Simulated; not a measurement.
# Ba₂H₃I (P-3m1): zone-centre phonons and dielectric response

Perturbation theory with PBEsol in a PAW code on the PBEsol cell, ground state and force constants on a 6×6×4 mesh. No spin polarisation and no zero-point or thermal motion.

Space group P-3m1 (No. 164), trigonal; conventional cell a = 4.432 Å, c = 7.920 Å, 22.45 Å³ an atom. Ba is surrounded by 7 H at 2.58–2.95 Å and 3 I at 3.57 Å; H is surrounded by 4 Ba at 2.58–2.61 Å; H is surrounded by 6 Ba at 2.95 Å; I is surrounded by 6 Ba at 3.57 Å.

```yaml
crystal:
  lattice:
    - [4.43161, 0.00000, 0.00000]
    - [-2.21580, 3.83789, 0.00000]
    - [0.00000, 0.00000, 7.91966]
  atoms:
    - { symbol: Ba, position: [0.66667, 0.33333, 0.68549] }
    - { symbol: Ba, position: [0.33333, 0.66667, 0.31451] }
    - { symbol: H, position: [0.66667, 0.33333, 0.35625] }
    - { symbol: H, position: [0.33333, 0.66667, 0.64375] }
    - { symbol: H, position: [0.00000, 0.00000, 0.50000] }
    - { symbol: I, position: [0.00000, 0.00000, 0.00000] }
```

Optical modes without the longitudinal term:
```
ω (cm⁻¹)  degeneracy  IR intensity, summed over the level ((D/Å)²/amu)
      68           2                                              0.74
      70           2                                              0.00
      94           1                                              1.02
     126           1                                              0.00
     460           2                                            138.49
     576           1                                              6.28
     709           1                                              0.00
     740           1                                             58.09
     848           2                                              0.00
     868           2                                             61.62
```

The zone-centre optical frequencies run from 68 to 868 cm⁻¹, none imaginary (the rest of the zone wasn't tested). With the long-range field the highest mode reaches 948 cm⁻¹. By the program's warning the force constants, and with them frequencies and ε⁰, aren't converged on this mesh. Of the real levels 6 are infrared active, the strongest at 460 cm⁻¹.

ε∞: 4.96 along x and y, 4.65 along z. With the ions relaxed, ε⁰ is 12.0 along x and y, 8.5 along z. Born charges, averaged over directions: Ba +2.29, H -1.18 to -1.09, I -1.23 e.

For comparison, on the r2SCAN cell the mean ε∞ is 4.16 with r2SCAN (ground state on 6×6×4; least gap 2.75 eV in its run on 6×6×4 and the special points), 4.51 with PBE (ground state on 6×6×4; least gap 2.33 eV in its run on 6×6×4 and the special points).

Spin-orbit coupling is left out, which matters wherever the heavy atoms make up the band edges.

Timing: 8 timed runs behind this took 3.9 s to 2.1 min of wall time each (median 13 s), on 4 threads of Arm Neoverse V1. For example: PBE band structure (6 atoms), 3.9 s; r2SCAN single point (6 atoms), 4.7 s; PBE relaxation (6 atoms), 8.7 s; PBEsol relaxation (6 atoms), 12 s; r2SCAN relaxation (6 atoms), 14 s; PBEsol phonon run, 1.8 min. Launch command: `dft run input.yaml --threads 4 --pin off --max-ram 5529MiB --backend cpu --events-out ev --progress --plain --runs-dir out`. This isn't a like-for-like benchmark. The hosts were shared, and the program was a development build.
